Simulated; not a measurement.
**Exchange couplings of GdFeC2 (Amm2)**

```xyz
4
Lattice="3.6957 0.0000 0.0000 0.0000 2.2762 2.9927 0.0000 -2.2762 2.9927" Properties=species:S:1:pos:R:3 pbc="T T T"
Gd    0.0000    0.0000    5.9477
Fe    1.8478    0.0000    2.3384
C     1.8478   -0.7015    4.1916
C     1.8478    0.7015    4.1916
```

The geometry is a structure from the Materials Project, held fixed and not relaxed.

Functional, mesh and filling: LDA, 8×8×8 k mesh, Fermi–Dirac smearing of 0.05 eV. PAW means the program on its default frozen-core files. Site moments are integrated in spheres about the atoms. Start moments (μB): Gd1 6.8, Fe2 -0.8.

Site moments (μB): Gd1 6.85, Fe2 -0.79, C3 -0.01, C4 -0.01. Cell moment 6.09 μB.

Couplings come from the force theorem (directions of the magnetic atoms constrained, all else relaxed) on a 8×8×8 mesh, with E = −Σ J e_i·e_j over ordered pairs of unit vectors, so positive J favours parallel moments.

```tsv
pair	count	J PAW (meV)
Gd1–Fe at 3.00 Å	4	-1.00
Fe2–Gd at 3.00 Å	4	-1.00
Gd1–Fe at 3.01 Å	2	-3.81
Fe2–Gd at 3.01 Å	2	-3.81
Gd1–Gd at 3.70 Å	2	-0.32
Fe2–Fe at 3.70 Å	2	+0.94
Gd1–Gd at 3.76 Å	4	+0.03
Fe2–Fe at 3.76 Å	4	+1.07
Gd1–Fe at 4.05 Å	2	+0.67
Fe2–Gd at 4.05 Å	2	+0.67
Gd1–Gd at 4.55 Å	2	+0.02
Fe2–Fe at 4.55 Å	2	+0.26
Gd1–Gd at 5.27 Å	8	-0.08
Fe2–Fe at 5.27 Å	8	+0.55
Gd1–Fe at 5.46 Å	4	-0.17
Fe2–Gd at 5.46 Å	4	-0.17
```

The program reports that this state isn't the lowest of its own couplings. The gain of the softest rotation is smaller than what its band sum leaves out of a whole turn, though, so more bands could change its sign.

The couplings come from one mesh, and their convergence in k wasn't tested.

The PAW files were made with PBE; the program remakes their cores once for the run's functional and then keeps them frozen. Without U a semilocal functional puts the f levels too near the Fermi level, which can change moments and the order of magnetic states; site and cell moments are spin moments. Spin–orbit coupling is left out although heavy atoms are present. With open f shells a run can end in a state that isn't the lowest. None of this fixes the real material's magnetic order: only patterns that fit the cell were computed, at zero temperature, with a functional that can overstate moments.

The run behind this (4 atoms in its input) took 3.6 min on 2 threads of AMD EPYC 9R45 (Zen 5), with a peak memory of 1.8 GiB. Command: `dft run input.yaml --threads 2 --pin off --max-ram 6144MiB --backend cpu --events-out ev --progress --plain --runs-dir out`. The host was shared with other jobs. The program was a development build.
